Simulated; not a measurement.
# Ni3Sn under changes of volume

One of the cells (13.365 Å³/atom); the others are scaled copies at fixed shape and fractional positions:

```xyz
4
Lattice="0.0000 2.9900 2.9900 2.9900 0.0000 2.9900 2.9900 2.9900 0.0000" Properties=species:S:1:pos:R:3 pbc="T T T"
Sn    0.0000    0.0000    0.0000
Ni    4.4850    4.4850    4.4850
Ni    1.4950    1.4950    1.4950
Ni    2.9900    2.9900    2.9900
```

| Quantity | Value |
| --- | --- |
| Program | unnamed code |
| Functional | PBE |
| Potentials or basis | built-in PAW |
| Cutoff | 420 eV (not typed: the program's choice for these potentials) |
| k mesh | 8 × 8 × 8 |
| Occupations | fermi-dirac, width 0.05 eV |
| Spin | collinear spin, ferromagnetic start |
| Starting moments | [0.0, 1.0, 1.0, 1.0] μB |

```tsv
volume (Å³/atom)	energy over the lowest point (meV/atom)	pressure (GPa)
12.564	11.66	7.4
12.831	2.71	3.5
13.098	0.00	-0.1
13.365	2.84	-3.2
13.633	10.59	-6.0
13.900	?	?
14.167	38.67	-10.6
```

**Question.** What does the run at 13.900 Å³/atom give?

**Answer.** Energy over the lowest point 22.70 meV/atom; pressure -8.4 GPa.

Worked out: A Birch-Murnaghan fit of order 3 (a polynomial in V^(-2/3)) to the other rows has its minimum at 13.09 Å³/atom with B0 = V·E''(V) = 163 GPa and B' = 4.9. It gives 22.70 meV/atom at 13.900 Å³/atom, against the run's 22.70, and -dE/dV = -8.5 GPa, against -8.4.

Energies are extrapolated to zero smearing.

Caveats: the starting moments weren't kept.

Time and hardware: 7 timed runs behind this (PBE single point; inputs of 4 atoms) took 5.4 to 6.7 s of wall time each (median 6.2 s), on 2 threads of Arm Neoverse V2. Launch command: `dft run input.yaml --threads 2 --pin off --max-ram 5120MiB --backend cpu --events-out ev --progress --plain --runs-dir out`. The hosts were shared with other jobs. The program was a development build.
